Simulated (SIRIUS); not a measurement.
# MgTe (Fm-3m) in SIRIUS: reference runs

How does MgTe come out in PBEsol? The cell is run as given, then over a range of volumes.

Program: SIRIUS 7.12.0. These are calculated values, not measurements. Logs are shortened: lines on timing, memory, paths and dates and some standing lists are left out, and cuts for length are marked. The log counts tension as positive stress, the text compression.

## 1. Starting point

Symmetry: Fm-3m, No. 225, cubic system. The conventional cell has a = 5.945 Å, b = 5.945 Å, c = 5.945 Å, α = 90.00°, β = 90.00°, γ = 90.00°. Around Te (site symmetry m-3m) lie 6 Mg at 2.97 Å. Mg (site symmetry m-3m) has 6 Te at 2.97 Å as nearest neighbours.

The cell comes from a database or a generator and needn't be the stable form of this composition.

## 2. Single point, PBEsol

The input, sirius.json:

```json
{
  "control": {
    "processing_unit": "cpu",
    "std_evp_solver_name": "lapack",
    "gen_evp_solver_name": "lapack",
    "verbosity": 2,
    "print_forces": true,
    "ortho_rf": true,
    "use_second_variation": true,
    "rmt_max": 3.0,
    "num_bands_to_print": 24,
    "save_wf": true
  },
  "parameters": {
    "electronic_structure_method": "full_potential_lapwlo",
    "xc_functionals": ["XC_GGA_X_PBE_SOL", "XC_GGA_C_PBE_SOL"],
    "core_relativity": "dirac",
    "valence_relativity": "iora",
    "num_fv_states": 24,
    "smearing": "fermi_dirac",
    "smearing_width": 0.0018374661,
    "pw_cutoff": 20,
    "gk_cutoff": 3.41,
    "lmax_apw": 10,
    "lmax_rho": 8,
    "lmax_pot": 8,
    "num_mag_dims": 0,
    "auto_rmt": 0,
    "ngridk": [8, 8, 8],
    "shiftk": [0, 0, 0],
    "num_dft_iter": 80,
    "energy_tol": 1e-07,
    "density_tol": 1e-05,
    "use_symmetry": true
  },
  "settings": {"tol_ne": 1e-10},
  "iterative_solver": {"type": "exact"},
  "mixer": {"type": "anderson", "beta": 0.5, "max_history": 8},
  "unit_cell": {
    "lattice_vectors": [[0.0, 5.6170128999, 5.6170128999], [5.6170128999, 0.0, 5.6170128999], [5.6170128999, 5.6170128999, 0.0]],
    "atom_types": ["Mg", "Te"],
    "atom_files": {"Mg": "Mg.json", "Te": "Te.json"},
    "atoms": {"Mg": [[0.0, 0.0, 0.0]], "Te": [[0.5, 0.5, 0.5]]}
  }
}
```

The input, Mg.json:

```json
{
  "name": "magnesium",
  "symbol": "Mg",
  "number": 12,
  "mass": 24.305,
  "rmin": 1e-06,
  "rmt": 2.29,
  "nrmt": 800,
  "rinf": 17.32,
  "core": "1s",
  "valence": [
    {"basis": [{"enu": -0.03, "dme": 0, "n": 0, "auto": 0}, {"enu": -0.03, "dme": 1, "n": 0, "auto": 0}]},
    {"l": 0, "n": 1, "basis": [{"enu": 0.07, "dme": 0, "n": 0, "auto": 0}]},
    {"l": 1, "n": 2, "basis": [{"enu": 0.07, "dme": 0, "n": 0, "auto": 0}]},
    {"l": 2, "n": 3, "basis": [{"enu": 0.07, "dme": 0, "n": 0, "auto": 0}]},
    {"l": 3, "n": 4, "basis": [{"enu": 0.07, "dme": 0, "n": 0, "auto": 0}]}
  ],
  "lo": [
    {"l": 0, "basis": [{"enu": 0.07, "dme": 0, "n": 0, "auto": 0}, {"enu": 0.07, "dme": 1, "n": 0, "auto": 0}]},
    {
      "l": 0,
      "basis": [{"enu": -2.6661, "dme": 0, "n": 2, "auto": 1}, {"enu": -2.6661, "dme": 1, "n": 2, "auto": 1}]
    },
    {
      "l": 0,
      "basis": [{"enu": -2.6661, "dme": 1, "n": 2, "auto": 1}, {"enu": 0.07, "dme": 0, "n": 0, "auto": 0}]
    },
    {"l": 0, "basis": [{"enu": 0.07, "dme": 0, "n": 0, "auto": 0}, {"enu": 3.121, "dme": 0, "n": 0, "auto": 0}]},
    {"l": 1, "basis": [{"enu": 0.07, "dme": 0, "n": 0, "auto": 0}, {"enu": 0.07, "dme": 1, "n": 0, "auto": 0}]},
    {
      "l": 1,
      "basis": [{"enu": -1.4716, "dme": 0, "n": 2, "auto": 1}, {"enu": -1.4716, "dme": 1, "n": 2, "auto": 1}]
    },
    {
      "l": 1,
      "basis": [{"enu": -1.4716, "dme": 1, "n": 2, "auto": 1}, {"enu": 0.07, "dme": 0, "n": 0, "auto": 0}]
    },
    {"l": 1, "basis": [{"enu": 0.07, "dme": 0, "n": 0, "auto": 0}, {"enu": 3.5787, "dme": 0, "n": 0, "auto": 0}]},
    {"l": 2, "basis": [{"enu": 0.07, "dme": 0, "n": 0, "auto": 0}, {"enu": 0.07, "dme": 1, "n": 0, "auto": 0}]},
    {"l": 2, "basis": [{"enu": 0.07, "dme": 1, "n": 0, "auto": 0}, {"enu": 0.07, "dme": 2, "n": 0, "auto": 0}]},
    {"l": 2, "basis": [{"enu": 0.07, "dme": 0, "n": 0, "auto": 0}, {"enu": 3.0448, "dme": 0, "n": 0, "auto": 0}]},
    {"l": 3, "basis": [{"enu": 0.07, "dme": 0, "n": 0, "auto": 0}, {"enu": 0.07, "dme": 1, "n": 0, "auto": 0}]}
  ],
  "free_atom": [... radial grid and density of the free atom, the start of the SCF ...]
}
```

The input, Te.json:

```json
{
  "name": "tellurium",
  "symbol": "Te",
  "number": 52,
  "mass": 127.6,
  "rmin": 1e-06,
  "rmt": 2.54,
  "nrmt": 800,
  "rinf": 14.28,
  "core": "1s2s2p3s3p3d",
  "valence": [
    {"basis": [{"enu": -0.03, "dme": 0, "n": 0, "auto": 0}, {"enu": -0.03, "dme": 1, "n": 0, "auto": 0}]},
    {"l": 0, "n": 1, "basis": [{"enu": -0.0491, "dme": 0, "n": 0, "auto": 0}]},
    {"l": 1, "n": 2, "basis": [{"enu": 0.07, "dme": 0, "n": 0, "auto": 0}]},
    {"l": 2, "n": 3, "basis": [{"enu": 0.07, "dme": 0, "n": 0, "auto": 0}]},
    {"l": 3, "n": 4, "basis": [{"enu": 0.07, "dme": 0, "n": 0, "auto": 0}]}
  ],
  "lo": [
    {
      "l": 0,
      "basis": [{"enu": -0.0491, "dme": 0, "n": 0, "auto": 0}, {"enu": -0.0491, "dme": 1, "n": 0, "auto": 0}]
    },
    {
      "l": 0,
      "basis": [{"enu": -5.7139, "dme": 0, "n": 4, "auto": 1}, {"enu": -5.7139, "dme": 1, "n": 4, "auto": 1}]
    },
    {
      "l": 0,
      "basis": [{"enu": -5.7139, "dme": 1, "n": 4, "auto": 1}, {"enu": -0.0491, "dme": 0, "n": 0, "auto": 0}]
    },
    {
      "l": 0,
      "basis": [{"enu": -0.0491, "dme": 0, "n": 0, "auto": 0}, {"enu": 2.4309, "dme": 0, "n": 0, "auto": 0}]
    },
    {"l": 1, "basis": [{"enu": 0.07, "dme": 0, "n": 0, "auto": 0}, {"enu": 0.07, "dme": 1, "n": 0, "auto": 0}]},
    {
      "l": 1,
      "basis": [{"enu": -3.896, "dme": 0, "n": 4, "auto": 1}, {"enu": -3.896, "dme": 1, "n": 4, "auto": 1}]
    },
    {"l": 1, "basis": [{"enu": -3.896, "dme": 1, "n": 4, "auto": 1}, {"enu": 0.07, "dme": 0, "n": 0, "auto": 0}]},
    {"l": 1, "basis": [{"enu": 0.07, "dme": 0, "n": 0, "auto": 0}, {"enu": 2.922, "dme": 0, "n": 0, "auto": 0}]},
    {"l": 2, "basis": [{"enu": 0.07, "dme": 0, "n": 0, "auto": 0}, {"enu": 0.07, "dme": 1, "n": 0, "auto": 0}]},
    {
      "l": 2,
      "basis": [{"enu": -1.2402, "dme": 0, "n": 4, "auto": 1}, {"enu": -1.2402, "dme": 1, "n": 4, "auto": 1}]
    },
    {
      "l": 2,
      "basis": [{"enu": -1.2402, "dme": 1, "n": 4, "auto": 1}, {"enu": 0.07, "dme": 0, "n": 0, "auto": 0}]
    },
    {"l": 2, "basis": [{"enu": 0.07, "dme": 0, "n": 0, "auto": 0}, {"enu": 3.294, "dme": 0, "n": 0, "auto": 0}]},
    {"l": 3, "basis": [{"enu": 0.07, "dme": 0, "n": 0, "auto": 0}, {"enu": 0.07, "dme": 1, "n": 0, "auto": 0}]},
    {"l": 3, "basis": [{"enu": 0.07, "dme": 0, "n": 0, "auto": 0}, {"enu": 2.767, "dme": 0, "n": 0, "auto": 0}]}
  ],
  "free_atom": [... radial grid and density of the free atom, the start of the SCF ...]
}
```

The input, sirius_start.json:

```json
{
  "control": {
    "processing_unit": "cpu",
    "std_evp_solver_name": "lapack",
    "gen_evp_solver_name": "lapack",
    "verbosity": 1,
    "print_forces": false,
    "ortho_rf": true,
    "use_second_variation": true,
    "rmt_max": 3.0,
    "num_bands_to_print": 24,
    "save_wf": false
  },
  "parameters": {
    "electronic_structure_method": "full_potential_lapwlo",
    "xc_functionals": ["XC_LDA_X", "XC_LDA_C_PW"],
    "core_relativity": "dirac",
    "valence_relativity": "iora",
    "num_fv_states": 24,
    "smearing": "fermi_dirac",
    "smearing_width": 0.0055123983,
    "pw_cutoff": 20,
    "gk_cutoff": 2.72,
    "lmax_apw": 10,
    "lmax_rho": 8,
    "lmax_pot": 8,
    "num_mag_dims": 0,
    "auto_rmt": 0,
    "ngridk": [3, 3, 3],
    "shiftk": [0, 0, 0],
    "num_dft_iter": 30,
    "energy_tol": 0.01,
    "density_tol": 0.05,
    "use_symmetry": true
  },
  "settings": {"tol_ne": 1e-10},
  "iterative_solver": {"type": "exact"},
  "mixer": {"type": "anderson", "beta": 0.5, "max_history": 8},
  "unit_cell": {
    "lattice_vectors": [[0.0, 5.6170128999, 5.6170128999], [5.6170128999, 0.0, 5.6170128999], [5.6170128999, 5.6170128999, 0.0]],
    "atom_types": ["Mg", "Te"],
    "atom_files": {"Mg": "Mg.json", "Te": "Te.json"},
    "atoms": {"Mg": [[0.0, 0.0, 0.0]], "Te": [[0.5, 0.5, 0.5]]}
  }
}
```

Potentials or basis: all-electron FP-LAPW, apw+lo standard.

Command:

```sh
> OMP_NUM_THREADS=1 sirius.scf --input=sirius_start.json --output=start.json
> OMP_NUM_THREADS=1 sirius.scf --input=sirius.json --output=output.json --task=1
```

The program printed:

```text
[info] SIRIUS version : 7.12.0
[info] number of MPI ranks           : 1
[info] MPI grid                      : 1 1
[info] maximum number of OMP threads : 1
[fft] FFT context for density and potential
[fft] =====================================
[fft]   plane wave cutoff                     : 20
[fft]   grid size                             : 54 54 54   total : 157464
[fft]   grid limits                           : -26 27   -26 27   -26 27
[fft]   number of G-vectors within the cutoff : 47831
[fft]   number of G-shells                    : 1252
[fft] FFT context for coarse grid
[fft] =====================================
[fft]   plane wave cutoff                     : 6.82
[fft]   grid size                             : 20 20 20   total : 8000
[fft]   grid limits                           : -9 10   -9 10   -9 10
[fft]   number of G-vectors within the cutoff : 1917
[fft]   number of G-shells                    : 75
[unit cell] lattice vectors
[unit cell]   a1 :       0.0000000000      5.6170128999      5.6170128999
[unit cell]   a2 :       5.6170128999      0.0000000000      5.6170128999
[unit cell]   a3 :       5.6170128999      5.6170128999      0.0000000000
[unit cell] reciprocal lattice vectors
[unit cell]   b1 :      -0.5592995262      0.5592995262      0.5592995262
[unit cell]   b2 :       0.5592995262     -0.5592995262      0.5592995262
[unit cell]   b3 :       0.5592995262      0.5592995262     -0.5592995262
[unit cell] unit cell volume :       354.44288224 [a.u.^3]
[unit cell] 1/sqrt(omega)    :         0.05311618
[unit cell] MT volume        :       118.94510866 (33.56%)
[unit cell] IT volume        :       235.49777358 (66.44%)
[unit cell] number of atom types : 2
[unit cell] type id : 0 symbol : Mg mt_radius :   2.290000 num_atoms : 1
[unit cell] type id : 1 symbol : Te mt_radius :   2.540000 num_atoms : 1
[unit cell] total number of atoms : 2
[unit cell] number of symmetry classes : 2
[unit cell] atom id  type id  class id             position                      vector_field
[unit cell] ------------------------------------------------------------------------------------------
[unit cell]      0        0        0      0.00000   0.00000   0.00000      0.00000   0.00000   0.00000
[unit cell]      1        1        1      0.50000   0.50000   0.50000      0.00000   0.00000   0.00000
[unit cell] atom id         position (Cartesian, a.u.)
[unit cell] ---------------------------------------------
[unit cell]      0       0.000000    0.000000    0.000000
[unit cell]      1       5.617013    5.617013    5.617013
[... 365 lines left out ...]
[diagonalize] ik:   28   -5.658230   -3.823765   -3.823765   -3.823765   -2.628129   -1.413171   -1.413171   -1.413165   -1.157619   -1.157589   -1.157141   -1.157141   -1.157085   -0.210467    0.035692    0.035692    0.054177    0.275224    0.348454    0.388899    0.388899    0.554764    0.554764    0.625516
[generate_core_charge_density] atom class : 0
[generate_core_charge_density]   n,l,k : 1 0 1  energy :         -45.88554335
[generate_core_charge_density] atom class : 1
[generate_core_charge_density]   n,l,k : 1 0 1  energy :       -1160.63470411
[generate_core_charge_density]   n,l,k : 2 0 1  energy :        -177.63755248
[generate_core_charge_density]   n,l,k : 2 1 1  energy :        -166.43431475
[generate_core_charge_density]   n,l,k : 2 1 2  energy :        -156.35347131
[generate_core_charge_density]   n,l,k : 3 0 1  energy :         -35.05138909
[generate_core_charge_density]   n,l,k : 3 1 1  energy :         -30.44418249
[generate_core_charge_density]   n,l,k : 3 1 2  energy :         -28.56525285
[generate_core_charge_density]   n,l,k : 3 2 2  energy :         -20.43168770
[generate_core_charge_density]   n,l,k : 3 2 3  energy :         -20.03856875
[... 23 lines left out ...]
[find] valence_eval_sum               :     -59.48105157
[find] core_eval_sum                  :   -4173.60499558
[find] kinetic energy                 :    7381.47393778
[find] enuc                           :   -8503.19641004
[find] <rho|V^{XC}>                   :    -248.69258203
[find] <rho|E^{XC}>                   :    -189.26290576
[find] <mag|B^{XC}>                   :       0.00000000
[find] <rho|V^{H}>                    :  -11365.86740289
[find] smearing (-TS)                 :      -0.00000616
[find] SCF correction                 :       0.00001370
[find] Total energy                   :   -6993.91906577 (Ha),  -13987.83813154 (Ry)
[find] Free energy (E-TS)             :   -6993.91907193 (Ha),  -13987.83814385 (Ry)
[find] band gap (eV)                  :       0.44176329
[find] Efermi                         :       0.16665937
[find] iteration : 7, RMS (target) : 6.7829e-07 (1.0000e-05) , energy difference (target) : -1.3452e-08 (1.0000e-07)
[find] converged after 8 SCF iterations!
[find] Charges and magnetic moments
[find] --------------------------------------------------------------------------------
[find] atom      charge    core leakage
[find] --------------------------------------------------------------------------------
[find]    0   10.471355    0.000000e+00
[find]    1   49.905519    8.382046e-12
[find] total core leakage    : 8.38204557e-12
[find] interstitial charge   : 3.623124
[find] total charge          : 63.999998
[find] Energy
[find] --------------------------------------------------------------------------------
[find] valence_eval_sum               :     -59.48105157
[find] core_eval_sum                  :   -4173.60499558
[find] kinetic energy                 :    7381.47393778
[find] enuc                           :   -8503.19641004
[find] <rho|V^{XC}>                   :    -248.69258203
[find] <rho|E^{XC}>                   :    -189.26290576
[find] <mag|B^{XC}>                   :       0.00000000
[find] <rho|V^{H}>                    :  -11365.86740289
[find] smearing (-TS)                 :      -0.00000616
[find] SCF correction                 :       0.00001370
[find] Total energy                   :   -6993.91906577 (Ha),  -13987.83813154 (Ry)
[find] Free energy (E-TS)             :   -6993.91907193 (Ha),  -13987.83814385 (Ry)
[find] band gap (eV)                  :       0.44176329
[find] Efermi                         :       0.16665937
[ground_state]
[ground_state] ==== total Forces in Ha/bohr =====
[ground_state] atom:    0, force:       0.0000000      0.0000000      0.0000000
[ground_state] atom:    1, force:       0.0000000      0.0000000      0.0000000
[ground_state] ==== contribution from density =====
[ground_state] atom:    0, force:       0.0000000      0.0000000      0.0000000
[ground_state] atom:    1, force:       0.0000000      0.0000000      0.0000000
[ground_state] ==== contribution from Hartree potential =====
[ground_state] atom:    0, force:       0.0000000      0.0000000      0.0000000
[ground_state] atom:    1, force:       0.0000000      0.0000000      0.0000000
[ground_state] ==== contribution from IBS =====
[ground_state] atom:    0, force:       0.0000000      0.0000000      0.0000000
[ground_state] atom:    1, force:       0.0000000      0.0000000      0.0000000
```

It took 56 s on 1 thread of Arm Neoverse V1, shared host; peak memory 0.47 GiB.

What came out:

| Quantity | Value |
| --- | --- |
| Free energy | -190314.2332 eV |
| Band gap on the k mesh | 0.44 eV, indirect (least direct gap 2.12 eV) |
| All electrons inside the program's atomic spheres | Te 49.91; Mg 10.47 (radii Mg 2.29, Te 2.54 bohr) |

Levels at points of the mesh, in eV from the valence-band top:
```
           k point  band 14  band 15  band 16  band 17  band 18  band 19  band 20  band 21
(0.00, 0.00, 0.00)   -11.46     0.00     0.00     0.00     2.12     5.99     5.99     5.99
(0.50, 0.00, 0.00)   -10.33    -4.87    -0.52    -0.52     3.10     4.44     4.44     6.07
(0.50, 0.50, 0.00)    -9.99    -4.11    -1.83    -1.83     0.44     3.02    10.01    10.01
```

Caveat: spin-orbit coupling is left out, which moves the levels of the heavy elements.

[end of part 1 of 4]
